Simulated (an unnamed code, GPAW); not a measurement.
## A script for CsCaH₃ (GLLB-SC)

These are simulated results from GPAW 26.7.0, not measurements. The cell began as a database structure and was relaxed with r2SCAN in plane waves (unnamed code). It may be hypothetical. All runs are without spin polarisation.

It is cubic, Pm-3m (No. 221); conventional cell a = 4.604 Å, 19.52 Å³ an atom. Cs is surrounded by 12 H at 3.26 Å; Ca is surrounded by 6 H at 2.30 Å; H is surrounded by 2 Ca at 2.30 Å and 4 Cs at 3.26 Å.

GLLB-SC is a model potential. Its fundamental gap is the Kohn-Sham gap plus a derivative discontinuity, which the script evaluates at the band edges among the listed k points. Its total energy isn't variational and serves nothing here.

Input script:

```python
import json
from ase import Atoms
from gpaw import GPAW, PW, FermiDirac

atoms = Atoms(['Cs', 'Ca', 'H', 'H', 'H'],
              cell=[[4.60424608, 0.0, 0.0], [0.0, 4.60424608, 0.0], [0.0, 0.0, 4.60424608]],
              scaled_positions=[[0.0, 0.0, 0.0], [0.5, 0.5, 0.5], [0.5, 0.0, 0.5], [0.0, 0.5, 0.5], [0.5, 0.5, 0.0]],
              pbc=True)
calc = GPAW(mode=PW(400), xc='GLLBSC', kpts={'size': (4, 4, 4), 'gamma': True},
            occupations=FermiDirac(0.02), maxiter=100, legacy_gpaw=True, txt='gpaw.txt')
atoms.calc = calc
res = {'energy': atoms.get_potential_energy(force_consistent=True)}
res['electrons'] = calc.get_number_of_electrons()
res['k'] = calc.get_ibz_k_points().tolist()
res['levels'] = [calc.get_eigenvalues(kpt=i).tolist() for i in range(len(res['k']))]
points = [[0.0, 0.0, 0.0], [0.0, 0.5, 0.0], [0.5, 0.5, 0.0], [0.5, 0.5, 0.5], [0.0, 0.5, 0.5]]
bands = calc.fixed_density(kpts=points, symmetry='off', nbands=round(res['electrons']) // 2 + 6, convergence={'bands': -2}, txt='bands.txt')
res['points'] = [bands.get_eigenvalues(kpt=i).tolist() for i in range(len(points))]
homo, lumo = bands.get_homo_lumo()
potential = calc.hamiltonian.xc.response.calculate_discontinuity_potential(homo, lumo)
res['discontinuity'] = bands.hamiltonian.xc.response.calculate_discontinuity(potential)
json.dump(res, open('results.json', 'w'))
print('free energy (eV):', round(res['energy'], 5))
```

Command: `python run.py`.

The log gpaw.txt, trimmed of paths, versions and times, then the last line on the terminal. An iter line gives the energy in eV and the logarithms of the changes of orbitals (plane waves alone) and density (c: converged):

```
___ ___ ___ _ _ _
 |   |   |_  | | | |

 | | | | | . | | | |

 |__ |  _|___|_____|  26.7.0
 |___|_|

Input parameters:
  kpts: {gamma: True,
         size: (4, 4, 4)}
  maxiter: 100
  mode: {ecut: 400.0,
         name: pw}
  occupations: {fixmagmom: False,
                name: fermi-dirac,
                width: 0.02}
  xc: GLLBSC

System changes: positions, numbers, cell, pbc, initial_charges, initial_magmoms

Initialize ...

species:
  Cs:
    name:    Caesium
    Z:       55.0
    valence: 9
    core:    46
    charge:  0.0  # [|e|]
    compensation charges:
      type: gauss
      rc: 0.33  # [Å]
      lmax: 2
    cutoffs:
      filter: 2.06  # [Å]
      core: 2.51  # [Å]
    projectors
    | kind |    occ | energy [eV] | rcut [Å] |

    |------|--------|-------------|----------|

    |   5s |  2.000 |     -26.300 |    1.164 |

    |   6s |  1.000 |      -2.756 |    1.164 |

    |   5p |  6.000 |     -13.212 |    1.058 |

    |    p |        |      13.999 |    1.058 |

    |    d |        |       0.000 |    1.058 |

    Using partial waves for Cs as LCAO basis

  Ca:
    name:    Calcium
    Z:       20.0
    valence: 10
    core:    10
    charge:  0.0  # [|e|]
    compensation charges:
      type: gauss
      rc: 0.37  # [Å]
      lmax: 2
    cutoffs:
      filter: 2.10  # [Å]
      core: 1.17  # [Å]
    projectors
    | kind |    occ | energy [eV] | rcut [Å] |

    |------|--------|-------------|----------|

    |   3s |  2.000 |     -47.199 |    1.175 |

    |   4s |  2.000 |      -5.401 |    1.175 |

    |   3p |  6.000 |     -27.958 |    1.154 |

    |    p |        |      -0.747 |    1.154 |

    |    d |        |       0.000 |    0.937 |

    Using partial waves for Ca as LCAO basis

  H:
    name:    Hydrogen
    Z:       1.0
    valence: 1
    core:    0
    charge:  0.0  # [|e|]
    compensation charges:
      type: gauss
      rc: 0.15  # [Å]
      lmax: 2
    cutoffs:
      filter: 0.85  # [Å]
      core: 0.53  # [Å]
    projectors
    | kind |    occ | energy [eV] | rcut [Å] |

    |------|--------|-------------|----------|

    |   1s |  1.000 |     -10.450 |    0.476 |

    |    s |        |      16.761 |    0.476 |

    |    p |        |       0.000 |    0.476 |

    Using partial waves for H as LCAO basis

Reference energy: -230238.509843  # eV

Spin-paired calculation

Convergence criteria:
 Maximum [total energy] change in last 3 cyles: 0.0005 eV / valence electron
 Maximum integral of absolute [dens]ity change: 0.0001 electrons / valence electron
 Maximum integral of absolute [eigenst]ate change: 4e-08 eV^2 / valence electron
 Maximum number of scf [iter]ations: 100
 (Square brackets indicate name in SCF output, whereas a 'c' in
 the SCF output indicates the quantity has converged.)

Symmetries present (total): 48

  ( 1  0  0)  ( 1  0  0)  ( 1  0  0)  ( 1  0  0)  ( 1  0  0)  ( 1  0  0)
  ( 0  1  0)  ( 0  1  0)  ( 0  0  1)  ( 0  0  1)  ( 0  0 -1)  ( 0  0 -1)
  ( 0  0  1)  ( 0  0 -1)  ( 0  1  0)  ( 0 -1  0)  ( 0  1  0)  ( 0 -1  0)

  ( 1  0  0)  ( 1  0  0)  ( 0  1  0)  ( 0  1  0)  ( 0  1  0)  ( 0  1  0)
  ( 0 -1  0)  ( 0 -1  0)  ( 1  0  0)  ( 1  0  0)  ( 0  0  1)  ( 0  0  1)
  ( 0  0  1)  ( 0  0 -1)  ( 0  0  1)  ( 0  0 -1)  ( 1  0  0)  (-1  0  0)
[... 18 lines left out ...]
  ( 0  0 -1)  ( 0  0 -1)  (-1  0  0)  (-1  0  0)  ( 0  1  0)  ( 0  1  0)
  ( 1  0  0)  (-1  0  0)  ( 0  0  1)  ( 0  0 -1)  ( 0  0  1)  ( 0  0 -1)

  (-1  0  0)  (-1  0  0)  (-1  0  0)  (-1  0  0)  (-1  0  0)  (-1  0  0)
  ( 0  0  1)  ( 0  0  1)  ( 0  0 -1)  ( 0  0 -1)  ( 0 -1  0)  ( 0 -1  0)
  ( 0  1  0)  ( 0 -1  0)  ( 0  1  0)  ( 0 -1  0)  ( 0  0  1)  ( 0  0 -1)

64 k-points: 4 x 4 x 4 Monkhorst-Pack grid + [1/8,1/8,1/8]
10 k-points in the irreducible part of the Brillouin zone
       k-points in crystal coordinates                weights
   0:     0.00000000    0.00000000    0.00000000          1/64
   1:     0.25000000    0.00000000    0.00000000          6/64
   2:     0.25000000    0.25000000    0.00000000         12/64
   3:     0.25000000    0.25000000    0.25000000          8/64
   4:     0.50000000    0.00000000    0.00000000          3/64
   5:     0.50000000    0.25000000    0.00000000         12/64
   6:     0.50000000    0.25000000    0.25000000         12/64
   7:     0.50000000    0.50000000    0.00000000          3/64
   8:     0.50000000    0.50000000    0.25000000          6/64
   9:     0.50000000    0.50000000    0.50000000          1/64

Wave functions: Plane wave expansion
  Cutoff energy: 400.000 eV
  Number of coefficients (min, max): 1736, 1800
  Pulay-stress correction: 0.000000 eV/Ang^3 (de/decut=0.000000)
  Using FFTW library
  ScaLapack parameters: grid=1x1, blocksize=None
  Wavefunction extrapolation:
    Improved wavefunction reuse through dual PAW basis

Occupation numbers: Fermi-Dirac:
  width: 0.0200  # eV

Eigensolver
   Davidson(niter=2)

Densities:
  Coarse grid: 24*24*24 grid
  Fine grid: 48*48*48 grid
  Total Charge: 0.000000

Density mixing:
  Method: separate
  Backend: msr1
  Linear mixing parameter: 0.05
  old densities: 10
  Width of damping distribution: 1.1
  Damping of long wavelength oscillations: 20

Hamiltonian:
  XC and Coulomb potentials evaluated on a 48*48*48 grid
  Using the GLLBSC Exchange-Correlation functional
  External potential:
    NoExternalPotential

XC parameters: GLLBSC functional being used consists of
  -----------------------------------------------------------------------
  | Weight | Module     | Description                                   |

  -----------------------------------------------------------------------
  |  1.000 | SCREENING  | GGA_X_PBE_SOL with 2 nearest neighbor stencil |

  |  1.000 | RESPONSE   | eps=0.0500 eV                                 |

  |  1.000 | XC         | GGA_C_PBE_SOL with 2 nearest neighbor stencil |

  -----------------------------------------------------------------------

Total number of cores used: 1

Number of atoms: 5
Number of atomic orbitals: 13
Number of bands in calculation: 13
Number of valence electrons: 22
Bands to converge: occupied

... initialized

Initializing position-dependent things.

Density initialized from atomic densities
Creating initial wave functions:
  13 bands from LCAO basis set

    .----------.
   /|          |

  / |          |

 *  |          |

 |  |          |

 | H|   Ca     |

 |  .--H-------.
 | /    H     /
 |/          /
 Cs---------*
Positions:
   0 Cs     0.000000    0.000000    0.000000    ( 0.0000,  0.0000,  0.0000)
   1 Ca     2.302123    2.302123    2.302123    ( 0.0000,  0.0000,  0.0000)
   2 H      2.302123    0.000000    2.302123    ( 0.0000,  0.0000,  0.0000)
   3 H      0.000000    2.302123    2.302123    ( 0.0000,  0.0000,  0.0000)
   4 H      2.302123    2.302123    0.000000    ( 0.0000,  0.0000,  0.0000)

Unit cell:
           periodic     x           y           z      points  spacing
  1. axis:    yes    4.604246    0.000000    0.000000    24     0.1918
  2. axis:    yes    0.000000    4.604246    0.000000    24     0.1918
  3. axis:    yes    0.000000    0.000000    4.604246    24     0.1918

  Lengths:   4.604246   4.604246   4.604246
  Angles:   90.000000  90.000000  90.000000

Effective grid spacing dv^(1/3) = 0.1918

iter:   1   -25.716373
iter:   2   -18.579149   -0.46  -0.81
iter:   3   -19.431543   -1.57  -0.90
iter:   4   -15.861188   -1.19  -0.99
iter:   5   -16.009432   -2.20  -1.37
iter:   6   -15.709335   -2.09  -1.40
iter:   7   -15.079404   -2.27  -1.69
iter:   8   -15.159158   -3.50  -2.34
iter:   9   -15.158481   -4.21  -2.42
iter:  10   -15.137517   -4.79  -2.92
iter:  11   -15.134545   -4.99  -2.82
iter:  12   -15.131696c  -5.87  -3.42
iter:  13   -15.129274c  -6.39  -3.79
iter:  14   -15.129956c  -7.44c -4.16c

Converged after 14 iterations.

Energy contributions relative to reference atoms: (reference = -230238.509843)

Kinetic:         +4.722185
Potential:       -1.492872
External:        +0.000000
XC:             -17.666180
Entropy (-ST):   -0.000000
Local:           -0.693089
SIC:             +0.000000
--------------------------
Free energy:    -15.129956
Extrapolated:   -15.129956

GLLBSC response reference energy: -0.16335 eV (from HOMO)

Showing only first 2 kpts
 Kpt  Band  Eigenvalues  Occupancy
  0     9     -0.69685    2.00000
  0    10     -0.69685    2.00000
  0    11      8.39928    0.00000
  0    12     10.22098    0.00000

  1     9     -0.60762    2.00000
  1    10     -0.58050    2.00000
  1    11      7.30973    0.00000
  1    12      8.57078    0.00000

Fermi level: 1.22007

Gap: 4.505 eV
Transition (v -> c):
  (s=0, k=7, n=10, [0.50, 0.50, 0.00]) -> (s=0, k=7, n=11, [0.50, 0.50, 0.00])
No difference between direct/indirect transitions

free energy (eV): -15.12996
```

The gap in the log is over the mesh alone; results.json adds the listed points. GLLB-SC gives a gap of 6.61 eV (4.505 eV Kohn-Sham over the listed points plus 2.101 eV discontinuity). On the same cell, plane-wave PBE (unnamed code, 6×6×6 k points and the special points) gives a gap of 3.14 eV and r2SCAN a gap of 3.64 eV; on shared hosts these took about 2.7 and 7.5 core-seconds on the 5-atom cell. Spin-orbit coupling, left out in all these runs, can cut or reorder the gap by tenths of an eV, up to about 1 eV with Pb or Bi.

The runs are scalar-relativistic, without spin-orbit coupling.
